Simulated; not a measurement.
## Band structure of GaN

```
Ga N
1.0
     0.00000    1.99250    1.99250
     1.99250    0.00000    1.99250
     1.99250    1.99250    0.00000
Ga N
1 1
Direct
  0.50000 0.50000 0.50000
  0.00000 0.00000 0.00000
```

Atoms are numbered in the order listed.

The cell is a database entry far from equilibrium at this level of theory, probably a faulty or high-pressure entry; it serves as a test geometry alone.

These are results of an electronic-structure code, DFT, r2SCAN, all-electron LAPW, scalar-relativistic, not measurements.

Numerical set-up: a Γ-centred 13×13×13 k mesh, Fermi–Dirac smearing of 0.02 eV, basis error target 1 meV/atom, no spin polarisation.

Points in fractions of the reciprocal vectors of this cell: Γ (0, 0, 0), X (0.5, 0, 0.5), U (0.625, 0.25, 0.625), K (0.375, 0.375, 0.75), L (0.5, 0.5, 0.5), W (0.5, 0.25, 0.75). The path runs Γ–X–U–K–Γ–L–W–X. Energies are in eV from the top of the valence band; (×n) counts levels within 4 meV of each other, which need not be degenerate by symmetry.

Question: Metal or insulator at this level of theory?

Answer: An insulator or semiconductor: gap 2.42 eV.

Question: Tabulate bands 11 to 16, counted from the lowest band of the run, along the path.

Answer: 
```csv
k (1/Å),point,band 11,band 12,band 13,band 14,band 15,band 16
0.00,Γ,-14.38,-0.75,-0.75,-0.75,5.12,16.42
0.32,,-14.36,-1.52,-1.04,-1.04,6.23,13.97
0.63,,-14.32,-2.97,-1.82,-1.82,7.70,11.63
0.95,,-14.23,-4.69,-2.78,-2.78,5.48,9.99
1.26,,-12.72,-6.90,-3.55,-3.55,3.18,9.03
1.58,X,-11.12,-8.71,-3.84,-3.84,2.42,8.71
1.69,,-11.14,-8.66,-4.05,-3.79,2.62,8.82
1.80,,-11.20,-8.50,-4.59,-3.63,3.12,9.14
1.91,,-11.31,-8.24,-5.28,-3.37,3.74,9.63
2.02,,-11.49,-7.90,-5.96,-3.03,4.39,10.22
2.13,U,-11.77,-7.48,-6.53,-2.63,5.01,10.76
2.33,,-11.94,-7.40,-6.36,-2.87,5.85,10.99
2.52,,-12.05,-7.50,-5.74,-3.54,7.16,10.80
2.71,,-12.05,-7.50,-5.74,-3.54,7.16,10.80
2.91,,-11.94,-7.40,-6.36,-2.87,5.85,10.99
3.10,K,-11.77,-7.48,-6.53,-2.63,5.01,10.76
3.43,,-13.03,-7.10,-5.85,-1.22,6.88,11.08
3.77,,-13.91,-6.20,-3.96,-0.16,8.85,10.24
4.10,,-14.22,-4.34,-2.22,-0.05,8.06,11.83
4.44,,-14.37,-2.07,-1.10,-0.50,6.26,13.66
4.77,Γ,-14.38,-0.75,-0.75,-0.75,5.12,16.42
5.05,,-14.40,-1.82,-0.70,-0.70,5.92,14.07
5.32,,-14.37,-4.04,-0.58,-0.58,7.05,12.21
5.59,,-14.27,-6.44,-0.40,-0.40,7.06,12.11
5.86,,-14.19,-8.45,-0.23,-0.23,6.47,11.42
6.14,L,-14.16,-9.30,-0.15,-0.15,6.21,10.96
6.36,,-14.05,-9.18,-0.98,-0.43,6.89,9.87
6.58,,-13.53,-8.83,-2.68,-1.26,8.21,8.50
6.81,,-12.70,-8.19,-4.46,-2.56,7.70,9.59
7.03,,-11.88,-7.27,-5.90,-4.06,7.39,11.03
7.25,W,-11.48,-6.51,-6.51,-5.04,7.33,12.39
7.41,,-11.44,-7.21,-5.77,-4.96,6.63,11.38
7.57,,-11.35,-7.82,-5.05,-4.72,5.24,10.38
7.73,,-11.24,-8.30,-4.43,-4.36,3.86,9.52
7.88,,-11.15,-8.61,-4.00,-4.00,2.82,8.92
8.04,X,-11.12,-8.71,-3.84,-3.84,2.42,8.71
```

Run time: the run behind this (2 atoms in its input) needed 5.6 s (wall time) on one thread of AMD EPYC 9R45 (Zen 5), with a peak memory of 0.45 GiB. The command was `dft run input.yaml --threads 1 --pin off --max-ram 2048MiB --backend cpu --events-out ev --progress --plain --runs-dir out`. The host was shared, and the program was a development build.
